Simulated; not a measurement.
**Straining Y2In**

All numbers below come from DFT r2SCAN, scalar-relativistic, plane waves, PAW. Run with 500 eV cutoff, 12×12×6 k-mesh, Gaussian smearing of 0.10 eV, no spin polarisation.

Reference structure (relaxed):

```yaml
crystal:
  lattice:
    - [5.39109, 0.00000, 0.00000]
    - [-2.69555, 4.66882, 0.00000]
    - [0.00000, 0.00000, 6.77828]
  atoms:
    - { symbol: Y, position: [0.33333, 0.66667, 0.75000] }
    - { symbol: Y, position: [0.66667, 0.33333, 0.25000] }
    - { symbol: Y, position: [0.00000, 0.00000, 0.00000] }
    - { symbol: Y, position: [0.00000, 0.00000, 0.50000] }
    - { symbol: In, position: [0.33333, 0.66667, 0.25000] }
    - { symbol: In, position: [0.66667, 0.33333, 0.75000] }
```

Deformation: all cell vectors scaled alike, the atoms relaxed, all within the symmetry that the strain leaves. Energies are extrapolated to zero smearing.

| strain (%) | ΔE (meV/atom) | a (Å) | b (Å) | c (Å) |
| --- | --- | --- | --- | --- |
| -4.5 | 104.8 | 5.148 | 5.148 | 6.473 |
| -3.0 | 44.7 | 5.229 | 5.229 | 6.575 |
| -1.5 | 10.7 | 5.310 | 5.310 | 6.677 |
| +0.0 | 0.0 | 5.391 | 5.391 | 6.778 |
| +1.5 | 9.9 | 5.472 | 5.472 | 6.880 |
| +3.0 | 37.9 | 5.553 | 5.553 | 6.982 |
| +4.5 | 81.6 | 5.634 | 5.634 | 7.083 |

(1) What stiffness (1/V) d²E/dε² at zero strain does a cubic fit over all points give?

Results:

(1) A cubic fit gives (1/V) d²E/dε² = 519 GPa at zero strain (nine times the bulk modulus at fixed shape).

Cost: 7 runs of about 6.6 core-minutes in all, on Arm Neoverse V2 (shared hosts).